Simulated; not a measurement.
# NiO2 (C2/m): notebook, part 2 of 2

## 3. Band structure, PBEsol+U, collinear spin, ferromagnetic start

Input file input.yaml:

```yaml
crystal:
  lattice:
    - [2.4377, -1.40705, 0.0]
    - [2.4377, 1.40705, 0.0]
    - [-1.6073222799, 0.0, 4.5253057372]
  atoms:
    - { symbol: Ni, position: [0.0, 0.0, 0.0], spin: 1.0 }
    - { symbol: O, position: [0.262, 0.262, 0.769] }
    - { symbol: O, position: [0.738, 0.738, 0.231] }
hamiltonian:
  xc: pbesol
  pseudopotentials: { kind: paw }
  hubbard: { sites: [{ species: Ni, l: d, u_eff: 3.0 }] }
magnetization:
  spin_polarized: true
kpoints:
  mp_grid: { grid: [11, 11, 6] }
  band_path:
    path:
      - [[0.0, 0.0, 0.0], [0.5, 0.5, -1.0], [0.433741406, 0.433741406, -1.1266316387], [0.5, 0.5, -0.5], [0.6880736694, 0.3119263306, -0.5]]
      - [[0.3119263306, -0.3119263306, 0.5], [0.0, 0.0, 0.5], [0.566258594, 0.566258594, 0.1266316387]]
      - [[0.5, 0.5, -1.0], [0.6232691444, 0.3767308556, -1.0]]
      - [[0.3767308556, -0.3767308556, 0.0], [0.0, 0.0, 0.0], [0.5, 0.0, -0.5]]
      - [[0.5, 0.0, 0.0], [0.0, 0.0, 0.0]]
    npoints: 14
scf:
  occupations: { method: fermi_dirac, width: 0.05 }
  n_extra_bands: 7
output:
  forces: true
  stress: true
  eigenvalues: true
  fatbands: false
  write_density: true
  write_potential: true
  elf: true
  volumetric_format: npy
```

Potentials or basis: built-in PAW.

Command:

```bash
dft run input.yaml --threads 2 --pin off --max-ram 5632MiB --backend cpu --events-out ev --progress --plain --runs-dir out
```

Wall time 57 s (2 threads of AMD EPYC (Zen 3), shared host); peak memory 0.55 GiB.

The run converged. Its results:

| Item | Value |
| --- | --- |
| Free energy | -6921.9727 eV |
| Pressure | -17.0 GPa |
| Largest force | 2.019 eV/Å |
| Band gap on the k mesh | 1.04 eV, indirect (least direct gap 1.24 eV) |
| Band gap along the path | 1.06 eV, indirect (least direct gap 1.20 eV) |
| Net moment | 0.00 μB per cell |
| Absolute moment | 0.00 μB per cell |

Forces in eV/Å, atoms in the order of the input:
```
Ni   0.000  0.000  0.000
O   -0.233  0.000  2.005
O    0.233  0.000 -2.005
```

Stress tensor (GPa, compression positive):
```
-16.37   0.00   2.46
  0.00 -14.79   0.00
  2.46   0.00 -19.71
```

Levels at the corners of the path, in eV from the valence-band top:
Spin up:
```tsv
point	band 13	band 14	band 15	band 16	band 17	band 18
Γ	-0.43	-0.36	-0.03	2.20	2.33	7.61
Y	-1.89	-1.45	-1.25	2.04	2.34	11.52
F	-1.55	-1.44	-1.27	1.96	2.28	11.52
L	-1.70	-1.53	-1.25	1.59	2.18	12.54
I	-2.25	-1.12	-0.87	1.72	1.72	13.83
I1	-2.25	-1.12	-0.87	1.72	1.72	13.83
Z	-0.54	-0.54	-0.44	2.24	2.40	9.34
F1	-1.55	-1.44	-1.27	1.96	2.28	11.52
Y	-1.89	-1.45	-1.25	2.04	2.34	11.52
X1	-2.11	-1.03	-0.93	1.74	1.77	13.39
X	-2.11	-1.03	-0.93	1.74	1.77	13.39
Γ	-0.43	-0.36	-0.03	2.20	2.33	7.61
N	-1.87	-1.48	-1.29	2.08	2.24	11.59
M	-1.75	-1.66	-1.28	1.67	2.08	12.51
Γ	-0.43	-0.36	-0.03	2.20	2.33	7.61
```
Spin down:
| point | band 12 | band 13 | band 14 | band 15 | band 16 | band 17 | band 18 | band 19 |
| --- | --- | --- | --- | --- | --- | --- | --- | --- |
| Γ | -1.01 | -0.43 | -0.36 | -0.03 | 2.20 | 2.33 | 7.61 | 11.18 |
| Y | -1.95 | -1.89 | -1.45 | -1.25 | 2.04 | 2.34 | 11.52 | 12.23 |
| F | -1.88 | -1.55 | -1.44 | -1.27 | 1.96 | 2.28 | 11.52 | 12.62 |
| L | -1.98 | -1.70 | -1.53 | -1.25 | 1.59 | 2.18 | 12.54 | 13.04 |
| I | -2.28 | -2.25 | -1.12 | -0.87 | 1.72 | 1.72 | 13.83 | 14.40 |
| I1 | -2.28 | -2.25 | -1.12 | -0.87 | 1.72 | 1.72 | 13.83 | 14.40 |
| Z | -1.77 | -0.54 | -0.54 | -0.44 | 2.24 | 2.40 | 9.34 | 10.46 |
| F1 | -1.88 | -1.55 | -1.44 | -1.27 | 1.96 | 2.28 | 11.52 | 12.62 |
| Y | -1.95 | -1.89 | -1.45 | -1.25 | 2.04 | 2.34 | 11.52 | 12.23 |
| X1 | -2.12 | -2.11 | -1.03 | -0.93 | 1.74 | 1.77 | 13.39 | 13.65 |
| X | -2.12 | -2.11 | -1.03 | -0.93 | 1.74 | 1.77 | 13.39 | 13.65 |
| Γ | -1.01 | -0.43 | -0.36 | -0.03 | 2.20 | 2.33 | 7.61 | 11.18 |
| N | -2.03 | -1.87 | -1.48 | -1.29 | 2.08 | 2.24 | 11.59 | 12.22 |
| M | -2.03 | -1.75 | -1.66 | -1.28 | 1.67 | 2.08 | 12.51 | 13.10 |
| Γ | -1.01 | -0.43 | -0.36 | -0.03 | 2.20 | 2.33 | 7.61 | 11.18 |

Eigenvalues of the final occupation matrices:
```csv
site,spin,trace,eigenvalues
site 1,1,4.11,0.56 0.57 0.99 0.99 0.99
site 1,2,4.11,0.56 0.57 0.99 0.99 0.99
```

Caveat: the magnetic or orbital state may not be the lowest; the pressure holds a Pulay correction of +0.9 GPa for the finite cutoff; the PAW data sets come from PBE, with cores solved anew for the run's functional, which leaves a small shift of forces and pressure; forces of over 1 eV/Å show positions far from the minimum, so gaps and moduli don't describe the material at rest; the starting moments weren't kept.

## 4. Band structure, PBEsol+U, collinear spin, ferromagnetic start

Changes to input.yaml since step 3:

```diff
@@ -12,3 +12,3 @@
   pseudopotentials: { kind: paw }
-  hubbard: { sites: [{ species: Ni, l: d, u_eff: 3.0 }] }
+  hubbard: { sites: [{ species: Ni, l: d, u_eff: 4.0 }] }
 magnetization:
@@ -32,6 +32,2 @@
   eigenvalues: true
-  fatbands: false
-  write_density: true
-  write_potential: true
-  elf: true
-  volumetric_format: npy
+  fatbands: true
```

Command:

```bash
dft run input.yaml --threads 2 --pin off --max-ram 5632MiB --backend cpu --events-out ev --progress --plain --runs-dir out
```

It took 72 s on 2 threads of AMD EPYC (Zen 3), shared host; peak memory 0.55 GiB.

The run converged. Its results:

```
Free energy             : -6921.4591 eV
Pressure                : -16.8 GPa
Largest force           : 1.990 eV/Å
Band gap on the k mesh  : 1.03 eV, indirect (least direct gap 1.31 eV)
Band gap along the path : 1.05 eV, indirect (least direct gap 1.28 eV)
Net moment              : 0.00 μB per cell
Absolute moment         : 0.00 μB per cell
```

Forces in eV/Å, atoms in the order of the input:
```
Ni   0.000  0.000  0.000
O   -0.239  0.000  1.976
O    0.239  0.000 -1.976
```

Stress tensor (GPa, compression positive):
```
-16.34   0.00   2.52
  0.00 -14.66   0.00
  2.52   0.00 -19.38
```

Levels at the corners of the path, in eV from the valence-band top:
Spin up:
```
point  band 13  band 14  band 15  band 16  band 17  band 18
    Γ    -0.42    -0.36    -0.02     2.19     2.32     7.62
    Y    -1.88    -1.71    -1.24     2.04     2.34    11.54
    F    -1.65    -1.61    -1.33     1.95     2.28    11.54
    L    -1.70    -1.53    -1.48     1.58     2.18    12.55
    I    -2.33    -1.31    -1.04     1.71     1.72    13.85
   I1    -2.33    -1.31    -1.04     1.71     1.72    13.85
    Z    -0.72    -0.53    -0.44     2.23     2.39     9.35
   F1    -1.65    -1.61    -1.33     1.95     2.28    11.54
    Y    -1.88    -1.71    -1.24     2.04     2.34    11.54
   X1    -2.27    -1.14    -1.11     1.74     1.77    13.40
    X    -2.27    -1.14    -1.11     1.74     1.77    13.40
    Γ    -0.42    -0.36    -0.02     2.19     2.32     7.62
    N    -1.87    -1.75    -1.29     2.08     2.23    11.60
    M    -1.75    -1.65    -1.50     1.66     2.07    12.52
    Γ    -0.42    -0.36    -0.02     2.19     2.32     7.62
```
Spin down:
```tsv
point	band 12	band 13	band 14	band 15	band 16	band 17	band 18	band 19
Γ	-1.25	-0.42	-0.36	-0.02	2.19	2.32	7.62	11.19
Y	-2.14	-1.88	-1.71	-1.24	2.04	2.34	11.54	12.24
F	-2.06	-1.65	-1.61	-1.33	1.95	2.28	11.54	12.64
L	-2.24	-1.70	-1.53	-1.48	1.58	2.18	12.55	13.06
I	-2.60	-2.33	-1.31	-1.04	1.71	1.72	13.85	14.41
I1	-2.60	-2.33	-1.31	-1.04	1.71	1.72	13.85	14.41
Z	-1.77	-0.72	-0.53	-0.44	2.23	2.39	9.35	10.47
F1	-2.06	-1.65	-1.61	-1.33	1.95	2.28	11.54	12.64
Y	-2.14	-1.88	-1.71	-1.24	2.04	2.34	11.54	12.24
X1	-2.43	-2.27	-1.14	-1.11	1.74	1.77	13.40	13.67
X	-2.43	-2.27	-1.14	-1.11	1.74	1.77	13.40	13.67
Γ	-1.25	-0.42	-0.36	-0.02	2.19	2.32	7.62	11.19
N	-2.22	-1.87	-1.75	-1.29	2.08	2.23	11.60	12.23
M	-2.30	-1.75	-1.65	-1.50	1.66	2.07	12.52	13.11
Γ	-1.25	-0.42	-0.36	-0.02	2.19	2.32	7.62	11.19
```

Eigenvalues of the final occupation matrices:
| site | spin | trace | eigenvalues |
| --- | --- | --- | --- |
| site 1 | 1 | 4.11 | 0.56 0.57 0.99 0.99 0.99 |
| site 1 | 2 | 4.11 | 0.56 0.57 0.99 0.99 0.99 |

Caveat: the magnetic or orbital state may not be the lowest; the pressure holds a Pulay correction of +0.9 GPa for the finite cutoff; the PAW data sets come from PBE, with cores solved anew for the run's functional, which leaves a small shift of forces and pressure; forces of over 1 eV/Å show positions far from the minimum, so gaps and moduli don't describe the material at rest; the starting moments weren't kept.

## 5. Overview

```csv
U,gap on the mesh (eV),pressure (GPa),moment (μB),largest force (eV/Å)
Ni d U = 2 eV,0.98,-17.1,0.00,2.05
Ni d U = 3 eV,1.04,-17.0,0.00,2.02
Ni d U = 4 eV,1.03,-16.8,0.00,1.99
```

Alike in all rows: task band structure; level PBEsol+U; potentials or basis built-in PAW; spin collinear, ferromagnetic start; cell as given; k mesh 11 × 11 × 6; cutoff (eV) 420; smearing fermi-dirac 0.05 eV.

On the cell as given the gap runs from 0.98 eV (PBEsol+U) to 1.04 eV (PBEsol+U).

Caveats: the magnetic or orbital state may not be the lowest; the PAW data sets come from PBE, with cores solved anew for the run's functional, which leaves a small shift of forces and pressure; forces of over 1 eV/Å show positions far from the minimum, so gaps and moduli don't describe the material at rest; the starting moments weren't kept.

Total energies depend on the potentials used, so only differences within one code and one set of settings carry meaning.
